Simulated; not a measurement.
# NiTe2: response to a stretch of c alone

An exercise on one series of results from a longer session: the logs are not shown, and one member is left open.

The COD entry's cell or inner coordinates are ideal or old and differ from later refinements, so a difference from it is no clean test against experiment.

Method: DFT PBE+D3(BJ), scalar-relativistic, plane waves, PAW.

2 further runs of the same task are left out: 2 set aside as unsound or not needed.

## The structure to begin with

Symmetry: P-3m1, No. 164, trigonal system. The conventional cell has a = 3.841 Å, b = 3.841 Å, c = 5.117 Å, α = 90.00°, β = 90.00°, γ = 120.00°. Ni (site symmetry -3m) is surrounded by 6 Te at 2.58 Å. Te (site symmetry 3m) is surrounded by 3 Ni at 2.58 Å.

As a file:

```
CELL_PARAMETERS angstrom
3.84083 0.00000 0.00000
-1.92042 3.32626 0.00000
0.00000 0.00000 5.11684
ATOMIC_POSITIONS crystal
Ni 0.00000 0.00000 0.00000
Te 0.33333 0.66667 0.25618
Te 0.66667 0.33333 0.74382
```

It is the result of an earlier relaxation at this level (volume 21.79 Å³/atom; gap on the mesh: none (metal)).

Set-up of the first run:

input.yaml

```yaml
crystal:
  lattice:
    - [3.8408306949, 0.0, 0.0]
    - [-1.9204153475, 3.3262569534, 0.0]
    - [0.0, 0.0, 5.1168430803]
  atoms:
    - { symbol: Ni, position: [0.0, 0.0, 0.0] }
    - { symbol: Te, position: [0.3333333333, 0.6666666667, 0.2561831235] }
    - { symbol: Te, position: [0.6666666667, 0.3333333333, 0.7438168765] }
basis:
  ecutwfc: 420
kpoints:
  mp_grid: { grid: [12, 12, 8] }
hamiltonian:
  xc: pbe
  dispersion: d3bj
scf:
  occupations: { method: gaussian, width: 0.1 }
output:
  forces: true
  stress: true
  eigenvalues: true
```

Steps of the session up to this table: Reference cell for the strains; At -1.5 %; Strain +1.5 %; Strain -3.0 %; At +3.0 %; The cell strained by -4.5 %; At +4.5 %.

One table of the session follows, with a row left open; its other results are not shown here.

It belongs to the step «Energy and stress against strain (a metal throughout)». Lengths are those of the vectors of the cell that was run; stresses in GPa:

| strain (%) | ΔE (meV/atom) | c (Å) |
| --- | --- | --- |
| -4.5 | 13.3 | 4.887 |
| -3.0 | 5.5 | 4.963 |
| -1.5 | ? | ? |
| +0.0 | 0.0 | 5.117 |
| +1.5 | 1.2 | 5.194 |
| +3.0 | 4.5 | 5.270 |
| +4.5 | 9.5 | 5.347 |

**Question.** Estimate the row for strain (%) = -1.5.

Worked estimate for «ΔE (meV/atom)». A straight line through the neighbours (-3.0, 5.5) and (0.0, 0.0) gives 5.5 + (0.0 − 5.5) × (-1.5 + 3.0) / (0.0 + 3.0) = 2.8; a parabola fitted to 4 rows on both sides gives 1.3.

The run gave: ΔE (meV/atom): 1.2; c (Å): 5.040. In «ΔE (meV/atom)» the line misses by +1.6 and the parabola by +0.1.

ΔE is over the unstrained cell. Stress in GPa, positive in compression, on the Cartesian axes of the input. 

Limits of these values: Spin polarisation is off in the runs that give these values; a magnetic solution could lie lower. Warnings in the runs' records: stress scf threshold loose.

Wall-clock times with 3 atoms in the input: PBE+D3(BJ) single point, 10 s on one thread (processor not recorded); PBE+D3(BJ) relaxation (6 runs), 28 to 37 s each on one thread (processor not recorded); PBE+D3(BJ) cell relaxation, 1.8 min on one thread of Arm Neoverse V1. Launch command of the longest: `dft run input.yaml --threads 1 --pin off --max-ram 2560MiB --backend cpu --events-out ev --progress --plain --runs-dir out`. Each time covers all that its run computed. Some hosts were shared with other jobs. The program was a development build.
